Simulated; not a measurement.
**MnGa: how the free axis answers a strain**

MnGa, P4/mmm, a = 2.672 Å, c = 3.576 Å. The structure is a Materials Project entry; whether it is the stable form wasn't checked. The program: PBEsol, PAW, 420 eV, Γ-centred 16×16×12 mesh on 2 atoms, Gaussian smearing 0.10 eV; collinear spin, largest moment 2.4 μB. Series: uniaxial strain along a, with b, c and atoms relaxed; x is the strain in per cent. y is the change of c in per cent of 3.575 Å.

| x (%) | y (%) |
| --- | --- |
| -3.0 | ? |
| -2.0 | 1.25 |
| -1.0 | 0.66 |
| 0.0 | 0.00 |
| 1.0 | -0.64 |
| 2.0 | -1.32 |

Question: Fit y = c1 x + c2 x² to the other rows, say what c1 measures, and predict the missing y.

Answer: Least squares on the rows shown. y = −0.6440 x − 0.007647 x². So −c1 = 0.644 is Poisson's ratio for this pair of axes, over the isotropic limit of 0.5, which a direction in an anisotropic crystal may pass. Along b the same runs (not shown) give -0.04: b grows with the strained axis. At x = -3.0 the fit asked for gives 1.86 %. The run gave 1.79 %, so the fit is 0.07 % too high, 2.3 % of the span of the series, against an rms of 0.01 % on the fitted rows. The row lies outside the fitted range. With a term in x³ added, a fit to the same known rows predicts 1.82 %, which recovers part of the miss; the known rows don't hold the rest.

Only parallel moments were tried here.

Wall-clock times with 2 atoms in the input, where recorded: PBEsol single point, 25 s; PBEsol cell relaxation (5 runs), 89 s to 2 min each. They ran on one thread (processor not recorded). This isn't a like-for-like benchmark. The program was a development build.
